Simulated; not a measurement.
**AgI under compression and expansion**

```cif
data_structure
_symmetry_space_group_name_H-M 'Fm-3m'
_symmetry_Int_Tables_number 225
_cell_length_a 6.1690
_cell_length_b 6.1690
_cell_length_c 6.1690
_cell_angle_alpha 90.000
_cell_angle_beta 90.000
_cell_angle_gamma 90.000
_cell_volume 234.77
loop_
_atom_site_label
_atom_site_type_symbol
_atom_site_symmetry_multiplicity
_atom_site_Wyckoff_symbol
_atom_site_fract_x
_atom_site_fract_y
_atom_site_fract_z
_atom_site_occupancy
Ag1 Ag 4 a 0.00000 0.00000 0.00000 1
I1 I 4 b 0.50000 0.00000 0.00000 1
```

The runs use the primitive cell with vectors (0.000, 3.084, 3.084), (3.084, 0.000, 3.084), (3.084, 3.084, 0.000) Å, to which the k mesh refers.

The cell is the one relaxed in the Materials Project (mp-22919), not relaxed further here; entries there can be hypothetical.

Spin–orbit coupling is left out, though it moves levels of the heavy atoms by tenths of an eV or more.

Levels of theory: DFT, LDA, all-electron LAPW, scalar-relativistic; DFT, LDA, PAW with the program's default frozen-core files, scalar-relativistic.

For LAPW: a Γ-centred 9×9×9 k mesh, Fermi–Dirac smearing of 0.03 eV, basis error target 0.25 meV/atom, no spin polarisation. PAW takes a cutoff of 420 eV at this cell (files made with PBE, cores remade for this functional). The runs share mesh, smearing and spin set-up. Plane-wave (PAW) pressures include the program's estimate of the Pulay term.

The cell above is scaled evenly, with fractional coordinates and shape held.

| V/V(cell) | V (Å³/atom) | P, LAPW (GPa) | P, PAW (GPa) | gap on the k mesh, LAPW (eV) | free energy over the lowest listed, PAW (meV/atom) |
| --- | --- | --- | --- | --- | --- |
| 0.9405 | 27.600 | -3.33 | -3.34 | 0.52 | 0.0 |
| 0.9800 | 28.759 | -4.68 | -4.68 | 0.62 | 29.3 |
| 1.0000 | 29.346 | -5.22 | -5.22 | 0.67 | 47.4 |
| 1.0200 | 29.933 | ? | ? | ? | ? |
| 1.0600 | 31.107 | -6.40 | -6.41 | 0.70 | 111.9 |

**Question.** Fill in the row V/V(cell) = 1.0200.

**Answer.** P, LAPW (GPa) = -5.68, P, PAW (GPa) = -5.68, gap on the k mesh, LAPW (eV) = 0.71, free energy over the lowest listed, PAW (meV/atom) = 67.4.

Time and hardware: 10 timed runs behind this (inputs of 2 atoms) took 3.3 to 17 s of wall time each (median 10 s), on one thread (processor not recorded). The program was a development build.
